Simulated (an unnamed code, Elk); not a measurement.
# Rh: a sweep of one setting

```xyz
1
Lattice="0.0000 1.9030 1.9030 1.9030 0.0000 1.9030 1.9030 1.9030 0.0000" Properties=species:S:1:pos:R:3 pbc="T T T"
Rh    0.0000    0.0000    0.0000
```

The cell is the one relaxed in the Materials Project (mp-74), not relaxed further here; entries there can be hypothetical.

Spin polarisation is left out, and whether a magnetic state lies lower isn't shown here.

Sphere radii of the base run: Rh 2.34 bohr.

Theory: DFT, PBE, all-electron APW+lo, Dirac cores, scalar-relativistic bands in Elk 11.2.3 with local patches.

The runs use a Γ-centred 13×13×13 k mesh, Fermi–Dirac smearing of 0.0272 eV, R·Kmax = 8 on the mean sphere radius, lmax = 10, no spin polarisation; the unnamed code's LAPW agrees with Elk's plain run of this crystal in finding no gap (where the two part, Elk's levels and gaps are left out). One setting is then changed at a time.

```json
{"basis extension": "as above (base)", "free energy less the base's (meV/atom)": "0.0", "Rh 1s below the Fermi level (eV)": "23023.23", "charge in the sphere of Rh (e)": "43.327", "loops": "18", "basis size at Γ": "77"}
{"basis extension": "nxlo = 1", "free energy less the base's (meV/atom)": "-14.5", "Rh 1s below the Fermi level (eV)": "23023.24", "charge in the sphere of Rh (e)": "43.327", "loops": "18", "basis size at Γ": "84"}
{"basis extension": "conduction local orbitals added", "free energy less the base's (meV/atom)": "-6.1", "Rh 1s below the Fermi level (eV)": "23023.23", "charge in the sphere of Rh (e)": "43.327", "loops": "18", "basis size at Γ": "141"}
{"basis extension": "nxoapwlo = 1 (LAPW in place of APW)", "free energy less the base's (meV/atom)": "28.9", "Rh 1s below the Fermi level (eV)": "23023.34", "charge in the sphere of Rh (e)": "43.326", "loops": "17", "basis size at Γ": "77"}
```

Wall times: unnamed code, 10 s, on one thread (processor not recorded). The unnamed code was a development build.
